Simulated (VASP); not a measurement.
# SnSb (Fm-3m) in VASP: a series of runs

One crystal, SnSb, is run at these levels: PBE; tasks: single point.

All numbers are computed with VASP 6.6.1; they aren't measurements. Logs are shortened: lines on timing, memory, paths and dates and some standing lists are left out, and cuts for length are marked.

## (1) The crystal as given

The structure is cubic, space group Fm-3m (No. 225). Conventional cell: a = 6.130 Å, b = 6.130 Å, c = 6.130 Å, α = 90.00°, β = 90.00°, γ = 90.00°. Around Sb (site symmetry m-3m) lie 6 Sn at 3.06 Å. Sn (site symmetry m-3m) is surrounded by 6 Sb at 3.06 Å.

Measurements of this composition are mostly on another form, of space group No. 166.

## (2) Single point, PBE

The input, INCAR:

```
PREC = Accurate
ENCUT = 520
EDIFF = 1E-7
ISMEAR = -1
SIGMA = 0.03
LREAL = False
LASPH = True
NELM = 80
ALGO = Fast
ISIF = 2
LWAVE = False
LCHARG = True
GGA = PE
LELF = True
LVHAR = True
NBANDS = 16
```

The input, KPOINTS:

```
Automatic mesh
0
Gamma
  5 5 5
```

The input, POSCAR:

```
SnSb
1.0
    0.0000000000      3.0650000000      3.0650000000
    3.0650000000      0.0000000000      3.0650000000
    3.0650000000      3.0650000000      0.0000000000
Sb Sn
1 1
Direct
    0.5000000000      0.5000000000      0.5000000000
    0.0000000000      0.0000000000      0.0000000000
```

Potentials or basis: VASP PAW PBE potentials, release 64 (Sb, Sn_d).

On the command line:

```console
cat potpaw_PBE.64/Sb/POTCAR potpaw_PBE.64/Sn_d/POTCAR > POTCAR
mpirun -np 1 vasp_std > vasp.out
```

OUTCAR:

```text
PREC = Accurate
   ENCUT = 520
   EDIFF = 1E-7
   ISMEAR = -1
   LREAL = False
   LASPH = True
   NELM = 80
   ISIF = 2
   GGA = PE

 ion  position               nearest neighbor table
   1  0.500  0.500  0.500-   2 3.06   2 3.06   2 3.06   2 3.06   2 3.06   2 3.06
   2  0.000  0.000  0.000-   1 3.06   1 3.06   1 3.06   1 3.06   1 3.06   1 3.06

  LATTYP: Found a face centered cubic cell.
 ALAT       =     6.1300000000

  Lattice vectors:

 A1 = (   0.0000000000,   3.0650000000,   3.0650000000)
 A2 = (   3.0650000000,   0.0000000000,   3.0650000000)
 A3 = (   3.0650000000,   3.0650000000,   0.0000000000)

Analysis of symmetry for initial positions (statically):
=====================================================================
 Subroutine PRICEL returns:
 Original cell was already a primitive cell.

 Routine SETGRP: Setting up the symmetry group for a
 face centered cubic supercell.

 Subroutine GETGRP returns: Found 48 space group operations
 (whereof 48 operations were pure point group operations)
 out of a pool of 48 trial point group operations.

The static configuration has the point symmetry O_h .

Analysis of symmetry for dynamics (positions and initial velocities):
=====================================================================
 Subroutine PRICEL returns:
 Original cell was already a primitive cell.

 Routine SETGRP: Setting up the symmetry group for a
 face centered cubic supercell.

 Subroutine GETGRP returns: Found 48 space group operations
 (whereof 48 operations were pure point group operations)
 out of a pool of 48 trial point group operations.

The dynamic configuration has the point symmetry O_h .

 Subroutine INISYM returns: Found 48 space group operations
 (whereof 48 operations are pure point group operations),
 and found     1 'primitive' translations

----------------------------------------------------------------------------------------

                                     Primitive cell

  volume of cell :      57.5866

  direct lattice vectors                    reciprocal lattice vectors
     0.000000000  3.065000000  3.065000000    -0.163132137  0.163132137  0.163132137
     3.065000000  0.000000000  3.065000000     0.163132137 -0.163132137  0.163132137
     3.065000000  3.065000000  0.000000000     0.163132137  0.163132137 -0.163132137

  length of vectors
     4.334564569  4.334564569  4.334564569     0.282553150  0.282553150  0.282553150

  position of ions in fractional coordinates (direct lattice)
     0.500000000  0.500000000  0.500000000
     0.000000000  0.000000000  0.000000000

  ion indices of the primitive-cell ions
   primitive index   ion index
                 1           1
                 2           2

----------------------------------------------------------------------------------------

 KPOINTS: Automatic mesh

Automatic generation of k-mesh.
 Grid dimensions read from file:
 generate k-points for:    5    5    5

 Generating k-lattice:

  Cartesian coordinates                     Fractional coordinates (reciprocal lattice)
    -0.032626427  0.032626427  0.032626427     0.200000000  0.000000000  0.000000000
     0.032626427 -0.032626427  0.032626427     0.000000000  0.200000000  0.000000000
     0.032626427  0.032626427 -0.032626427     0.000000000  0.000000000  0.200000000

  Length of vectors
     0.056510630  0.056510630  0.056510630

  Shift w.r.t. Gamma in fractional coordinates (k-lattice)
     0.000000000  0.000000000  0.000000000

 Subroutine IBZKPT returns following result:
 ===========================================

 Found     10 irreducible k-points:

 Following reciprocal coordinates:
            Coordinates               Weight
  0.000000  0.000000  0.000000      1.000000
  0.200000  0.000000  0.000000      8.000000
  0.400000  0.000000  0.000000      8.000000
  0.200000  0.200000  0.000000      6.000000
  0.400000  0.200000  0.000000     24.000000
 -0.400000  0.200000  0.000000     24.000000
 -0.200000  0.200000  0.000000     12.000000
  0.400000  0.400000  0.000000      6.000000
 -0.400000  0.400000  0.000000     12.000000
 -0.400000  0.400000  0.200000     24.000000
   k-points           NKPTS =     10   k-points in BZ     NKDIM =     10   number of bands    NBANDS=     16
   number of dos      NEDOS =    301   number of ions     NIONS =      2
   total plane-waves  NPLWV =  32768
   dimension x,y,z NGX =    32 NGY =   32 NGZ =   32
   dimension x,y,z NGXF=    64 NGYF=   64 NGZF=   64
   ions per type =               1   1
   NGX,Y,Z   is equivalent  to a cutoff of  12.27, 12.27, 12.27 a.u.
   NGXF,Y,Z  is equivalent  to a cutoff of  24.55, 24.55, 24.55 a.u.
 SYSTEM =  unknown system
   PREC   = accura    normal or accurate (medium, high low for compatibility)
   ISTART =      0    job   : 0-new  1-cont  2-samecut
   ICHARG =      2    charge: 1-file 2-atom 10-const
   ISPIN  =      1    spin polarized calculation?
   LNONCOLLINEAR =      F non collinear calculations
   LSORBIT =      F    spin-orbit coupling
   LASPH  =      T    aspherical Exc in radial PAW
   ENCUT  =  520.0 eV  38.22 Ry    6.18 a.u.   8.06  8.06  8.06*2*pi/ulx,y,z
   NELM   =     80;   NELMIN=  2; NELMDL= -5     # of ELM steps
   EDIFF  = 0.1E-06   stopping-criterion for ELM
   LREAL  =      F    real-space projection
   EDIFFG = 0.1E-05   stopping-criterion for IOM
   NSW    =      0    number of steps for IOM
   IBRION =     -1    ionic relax: 0-MD 1-quasi-New 2-CG
   NFREE  =      0    steps in history (QN), initial steepest desc. (CG)
   ISIF   =      2    stress and relaxation
   ISYM   =      2    0-nonsym 1-usesym 2-fastsym
   POTIM  = 0.5000    time-step for ionic-motion
   TEBEG  =    0.0;   TEEND  =   0.0 temperature during run
   PSTRESS=    0.0 pullay stress
   NELECT =      19.0000    total number of electrons
   NUPDOWN=      -1.0000    fix difference up-down
   EMIN   =  10.00;   EMAX   =-10.00  energy-range for DOS
   EFERMI =   0.00;   METHOD = LEGACY
   ISMEAR =    -1;   SIGMA  =   0.03  broadening in eV -4-tet -1-fermi 0-gaus
   EFERMI_NEDOS =   21; number of points for ismear=-14 and -15
   IALGO  =     68    algorithm
   IMIX   =      4    mixing-type and parameters
     AMIX     =   0.40;   BMIX     =  1.00
     AMIX_MAG =   1.60;   BMIX_MAG =  1.00
  volume/ion in A,a.u.               =      28.79       194.31
  Fermi-wavevector in a.u.,A,eV,Ry     =   1.131233  2.137721 17.411226  1.279689
  Thomas-Fermi vector in A             =   2.267932
   LORBIT       =      0    0 simple, 1 ext, 2 COOP (PROOUT), +10 PAW based schemes
   GGA     = PE    functional components
   LHFCALC =     F    Hartree Fock is set to
   AEXX    =    0.0000 exact exchange contribution
   IVDW    =     0    specifies the selected vdW correction
   LEPSILON=     F    determine dielectric tensor
   LRPA    =     F    only Hartree local field effects (RPA)
 non-spin polarized calculation
 RMM-DIIS sequential band-by-band and
  energy-cutoff  :      520.00
  volume of cell :       57.59
 maximum number of plane-waves:      1562
   NGX = 17   NGY = 17   NGZ = 17

 number of electron      18.9999989 magnetization

 Free energy of the ion-electron system (eV)
  ---------------------------------------------------
  ext. energy  EPLUGINS =         0.00000000
  ---------------------------------------------------
  free energy    TOTEN  =        -7.95504757 eV

  energy without entropy =       -7.95006006  energy(sigma->0) =       -7.95255382

 E-fermi :   7.3537     XC(G=0):  -9.8737

 val. band max:        7.3451060801   @ k =  -0.2000   0.2000   0.0000
 cond. band min:       7.4182506576   @ k =   0.2000   0.2000   0.0000
 fundamental gap:      0.0731445775
 Fermi energy:         7.3536783962

 k-point     1 :       0.0000    0.0000    0.0000
  band No.  band energies     occupation
      1     -14.1673      2.00000
      2     -14.1673      2.00000
      3     -14.1527      2.00000
      4     -14.1527      2.00000
      5     -14.1527      2.00000
      6      -4.4191      2.00000
      7       4.9001      2.00000
      8       6.5134      2.00000
      9       6.5134      2.00000
     10       6.5134      2.00000
     11      11.8679      0.00000
     12      11.8679      0.00000
     13      11.8679      0.00000
     14      12.7011      0.00000
     15      12.7011      0.00000
     16      12.7011      0.00000

 k-point     2 :       0.2000    0.0000    0.0000
  band No.  band energies     occupation
      1     -14.1698      2.00000
      2     -14.1698      2.00000
      3     -14.1520      2.00000
      4     -14.1498      2.00000
      5     -14.1498      2.00000
      6      -3.9711      2.00000
      7       2.6243      2.00000
      8       6.5916      2.00000
      9       6.5916      2.00000
     10       7.8082      0.00000
     11      10.2887      0.00000
     12      10.2887      0.00000
     13      10.6383      0.00000
     14      12.8071      0.00000
     15      13.5596      0.00000
     16      13.5596      0.00000

 k-point     3 :       0.4000    0.0000    0.0000
  band No.  band energies     occupation
      1     -14.1744      2.00000
      2     -14.1744      2.00000
      3     -14.1511      2.00000
      4     -14.1443      2.00000
      5     -14.1443      2.00000
      6      -2.7209      2.00000
      7      -0.0681      2.00000
      8       6.9659      2.00000
      9       6.9659      2.00000
     10       8.3872      0.00000
     11       8.5547      0.00000
     12       8.5547      0.00000
     13       9.2374      0.00000
     14      15.1911      0.00000
     15      15.8533      0.00000
     16      15.8533      0.00000

 k-point     4 :       0.2000    0.2000    0.0000
  band No.  band energies     occupation
      1     -14.1753      2.00000
      2     -14.1650      2.00000
      3     -14.1546      2.00000
      4     -14.1477      2.00000
      5     -14.1477      2.00000
      6      -3.8247      2.00000
      7       2.9054      2.00000
      8       5.5921      2.00000
      9       5.5921      2.00000
     10       7.4183      0.20821
     11      10.0814      0.00000
     12      11.0883      0.00000
     13      12.4040      0.00000
     14      12.4040      0.00000
     15      14.7996      0.00000
     16      14.7996      0.00000

 k-point     5 :       0.4000    0.2000    0.0000
  band No.  band energies     occupation
      1     -14.1803      2.00000
      2     -14.1671      2.00000
      3     -14.1535      2.00000
      4     -14.1442      2.00000
      5     -14.1426      2.00000
      6      -2.8462      2.00000
      7       0.9697      2.00000
      8       5.1937      2.00000
      9       5.3550      2.00000
     10       5.9745      2.00000
     11      11.2391      0.00000
     12      11.3353      0.00000
     13      11.8792      0.00000
     14      11.9765      0.00000
     15      16.8201      0.00000
     16      16.9892      0.00000

 k-point     6 :      -0.4000    0.2000    0.0000
  band No.  band energies     occupation
      1     -14.1781      2.00000
      2     -14.1723      2.00000
      3     -14.1490      2.00000
      4     -14.1450      2.00000
      5     -14.1425      2.00000
      6      -1.9995      2.00000
      7      -0.3508      2.00000
      8       4.1962      2.00000
      9       6.0290      2.00000
     10       6.8051      2.00000
     11       9.7787      0.00000
     12      10.5243      0.00000
     13      12.6544      0.00000
     14      14.4869      0.00000
     15      15.2102      0.00000
     16      15.7195      0.00000

 k-point     7 :      -0.2000    0.2000    0.0000
  band No.  band energies     occupation
      1     -14.1736      2.00000
      2     -14.1717      2.00000
      3     -14.1507      2.00000
      4     -14.1473      2.00000
      5     -14.1458      2.00000
      6      -3.2476      2.00000
      7       1.3176      2.00000
      8       4.5985      2.00000
      9       7.3451      1.14191
     10       8.3035      0.00000
     11       8.5998      0.00000
     12       9.4410      0.00000
     13      12.5095      0.00000
     14      13.3723      0.00000
     15      13.7667      0.00000
     16      16.5227      0.00000

 k-point     8 :       0.4000    0.4000    0.0000
  band No.  band energies     occupation
      1     -14.1885      2.00000
      2     -14.1613      2.00000
      3     -14.1578      2.00000
      4     -14.1389      2.00000
      5     -14.1389      2.00000
      6      -2.2951      2.00000
      7       1.7374      2.00000
      8       3.1409      2.00000
      9       4.5577      2.00000
     10       4.5577      2.00000
     11       9.9815      0.00000
     12      13.7835      0.00000
     13      13.7835      0.00000
     14      15.0471      0.00000
     15      16.9860      0.00000
     16      18.0410      0.00000

 k-point     9 :      -0.4000    0.4000    0.0000
  band No.  band energies     occupation
      1     -14.1868      2.00000
      2     -14.1646      2.00000
      3     -14.1548      2.00000
      4     -14.1401      2.00000
      5     -14.1388      2.00000
      6      -1.6656      2.00000
      7       0.6359      2.00000
      8       2.4612      2.00000
      9       4.7904      2.00000
     10       5.3033      2.00000
     11      11.0901      0.00000
     12      12.4161      0.00000
     13      13.0102      0.00000
     14      15.5271      0.00000
     15      16.7592      0.00000
     16      16.9766      0.00000

 k-point    10 :      -0.4000    0.4000    0.2000
  band No.  band energies     occupation
      1     -14.1826      2.00000
      2     -14.1681      2.00000
      3     -14.1512      2.00000
      4     -14.1449      2.00000
      5     -14.1390      2.00000
      6      -1.8579      2.00000
      7       0.3531      2.00000
      8       3.5365      2.00000
      9       3.6436      2.00000
     10       7.5609      0.00200
     11       9.5816      0.00000
     12      12.1162      0.00000
     13      13.7923      0.00000
     14      14.4561      0.00000
     15      14.9258      0.00000
     16      17.7877      0.00000

------------------------ aborting loop because EDIFF is reached ----------------------------------------

  FORCE on cell =-STRESS in cart. coord.  units (eV):
  Direction    XX          YY          ZZ          XY          YZ          ZX
  --------------------------------------------------------------------------------------
  -------------------------------------------------------------------------------------
  Total        0.4908625      0.4908625      0.4908625      0.0000000     -0.0000000      0.0000000
  in kB       13.6568007     13.6568007     13.6568007      0.0000000     -0.0000000      0.0000000
  external PRESSURE =      13.6568007 kB  Pullay stress =       0.0000000 kB

 VOLUME and BASIS-vectors are now :
 -----------------------------------------------------------------------------
  energy-cutoff  :      520.00
  volume of cell :       57.59
      direct lattice vectors                 reciprocal lattice vectors
     0.000000000  3.065000000  3.065000000    -0.163132137  0.163132137  0.163132137
     3.065000000  0.000000000  3.065000000     0.163132137 -0.163132137  0.163132137
     3.065000000  3.065000000  0.000000000     0.163132137  0.163132137 -0.163132137

 POSITION                                       TOTAL-FORCE (eV/Angst)
 -----------------------------------------------------------------------------------
      3.06500      3.06500      3.06500         0.000000     -0.000000      0.000000
      0.00000      0.00000      0.00000        -0.000000      0.000000     -0.000000
 -----------------------------------------------------------------------------------
    total drift:                                0.000000     -0.000000     -0.000000

  FREE ENERGIE OF THE ION-ELECTRON SYSTEM (eV)
  ---------------------------------------------------
  free  energy   TOTEN  =        -7.9550475700 eV

  energy  without entropy=       -7.9500600631  energy(sigma->0) =       -7.95255382
```

Run time: 6.1 s. Hardware: 1 thread of Intel Xeon 6975P-C (Granite Rapids), shared host; peak memory 0.17 GiB.

Results:

- Free energy: -7.9550 eV
- Pressure: 1.4 GPa
- Band gap on the k mesh: none (metal or under the smearing width)

The run has no spin-orbit coupling, so splittings on Sb are missing.

## (3) Single point, PBE (volume scaled by 1.06)

The input, INCAR:

```
PREC = Accurate
ENCUT = 520
EDIFF = 1E-7
ISMEAR = -1
SIGMA = 0.05
LREAL = False
LASPH = True
NELM = 60
ALGO = Normal
ISIF = 2
LWAVE = False
LCHARG = False
GGA = PE
NBANDS = 16
```

The input, KPOINTS:

```
Automatic mesh
0
Gamma
  8 8 8
```

The input, POSCAR:

```
SnSb
1.0
    0.0000000000      3.1251133007      3.1251133007
    3.1251133007      0.0000000000      3.1251133007
    3.1251133007      3.1251133007      0.0000000000
Sb Sn
1 1
Direct
    0.5000000000      0.5000000000      0.5000000000
    0.0000000000      0.0000000000      0.0000000000
```

Potentials or basis: VASP PAW PBE potentials, release 64 (Sb, Sn_d).

On the command line:

```console
cat potpaw_PBE.64/Sb/POTCAR potpaw_PBE.64/Sn_d/POTCAR > POTCAR
mpirun -np 1 vasp_std > vasp.out
```

Run time: 40 s. Hardware: 1 thread of Intel Xeon Platinum 8488C (Sapphire Rapids), shared host; peak memory 0.21 GiB.

The run converged. Its results:

```
Free energy            : -7.9670 eV
Pressure               : -1.4 GPa
Band gap on the k mesh : none (metal or under the smearing width)
```

Levels at points of the mesh, in eV from the Fermi level:
```tsv
k point	band 7	band 8	band 9	band 10	band 11	band 12	band 13	band 14
(0.00, 0.00, 0.00)	-2.69	-0.64	-0.64	-0.64	4.48	4.48	4.48	5.51
(0.50, 0.00, 0.00)	-7.68	-0.06	-0.06	1.04	1.04	1.28	1.53	9.20
(0.50, 0.50, 0.00)	-5.47	-4.69	-2.59	-2.59	2.79	6.54	6.54	8.59
```

## (4) Single point, PBE (volume scaled by 1.04)

The input, INCAR:

```
PREC = Accurate ; ENCUT = 520
EDIFF = 1E-6 ; ISMEAR = -1
SIGMA = 0.05 ; LREAL = F
LASPH = T ; NELM = 100
ALGO = Normal ; ISIF = 2
LWAVE = F ; LCHARG = F
GGA = PE ; NBANDS = 16
```

The input, KPOINTS:

```
regular mesh
0
Gamma
  8 8 8
```

The input, POSCAR:

```
SnSb
1.0
    0.0000000000      3.1053335727      3.1053335727
    3.1053335727      0.0000000000      3.1053335727
    3.1053335727      3.1053335727      0.0000000000
Sb Sn
1 1
Direct
    0.5000000000      0.5000000000      0.5000000000
    0.0000000000      0.0000000000      0.0000000000
```

On the command line:

```console
cat potpaw_PBE.64/Sb/POTCAR potpaw_PBE.64/Sn_d/POTCAR > POTCAR
mpirun -np 1 vasp_std > vasp.out
```

It took 45 s on 1 thread of Intel Xeon Platinum 8488C (Sapphire Rapids), shared host; peak memory 0.2 GiB.

The run converged. Its results:

```yaml
Free_energy: -7.9737 eV
Pressure: -0.5 GPa
Band_gap_on_the_k_mesh: none (metal or under the smearing width)
```

Levels at points of the mesh, in eV from the Fermi level:
| k point | band 8 | band 9 | band 10 | band 11 | band 12 | band 13 |
| --- | --- | --- | --- | --- | --- | --- |
| (0.00, 0.00, 0.00) | -0.66 | -0.66 | -0.66 | 4.53 | 4.53 | 4.53 |
| (0.50, 0.00, 0.00) | -0.07 | -0.07 | 1.03 | 1.03 | 1.30 | 1.58 |
| (0.50, 0.50, 0.00) | -4.81 | -2.66 | -2.66 | 2.74 | 6.65 | 6.65 |

Spin-orbit coupling is left out, which matters for the levels of Sb.

## (5) Summary

```tsv
cell	k mesh	smearing	gap on the mesh (eV)	pressure (GPa)
as given	5 × 5 × 5	fermi-dirac 0.03 eV	none	1.4
volume scaled by 1.06	8 × 8 × 8	fermi-dirac 0.05 eV	none	-1.4
volume scaled by 1.04	8 × 8 × 8	fermi-dirac 0.05 eV	none	-0.5
```

Alike in all rows: task single point; level PBE; potentials or basis VASP PAW PBE potentials, release 64 (Sb, Sn_d); no spin polarisation; cutoff (eV) 520.

Total energies depend on the potentials used, so only differences within one code and one set of settings carry meaning.
